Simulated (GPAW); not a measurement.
Hf:

```
Hf
1.0
     3.19670    0.00000    0.00000
    -1.59835    2.76842    0.00000
     0.00000    0.00000    5.05780
Hf
2
Cartesian
  1.5984 0.9228 3.7934
  0.0000 1.8456 1.2645
```

* Program: GPAW 26.7.0
* Task: relaxation of cell and atoms
* Functional: PBEsol
* Dispersion: D3(BJ)
* Potentials or basis: PAW data sets generated in the run's folder for this functional
* Cutoff: 600 eV
* Basis: pw
* k mesh: 8 × 8 × 5
* Occupations: fermi-dirac, width 0.05 eV
* Spin: no spin polarisation

At the start: pressure -7.0 GPa; volume 22.38 Å³/atom.

Where does the relaxation end?

Over 5 steps the energy falls by 30.7 meV/atom and the volume is 21.01 Å³/atom (-6.1 %); space group P6_3/mmc (No. 194, to 0.05 Å).

Step by step:
```tsv
step	energy change (eV)	largest force (eV/Å)	pressure (GPa)	volume (Å³)
1	0.0000	0.0000	-6.96	44.76
2	-0.0337	0.0000	-4.84	43.84
3	-0.0613	0.0000	0.25	41.92
4	-0.0614	0.0000	-0.01	42.01
5	-0.0614	0.0000	-0.03	42.02
```

Final structure:
```xyz
2
Lattice="3.1301 0.0000 0.0000 -1.5650 2.7107 0.0000 0.0000 0.0000 4.9522" Properties=species:S:1:pos:R:3 pbc="T T T"
Hf    1.5650    0.9036    3.7141
Hf    0.0000    1.8072    1.2381
```

Caveat: the real-space grid changes only in steps as the cell moves; pairwise dispersion overbinds metals, which lowers pressure and volume.

The PBEsol+D3(BJ) cell relaxation behind this (2 atoms in its input) took 1.7 min (wall time) on one thread of Arm Neoverse V1. The host was shared with other jobs.
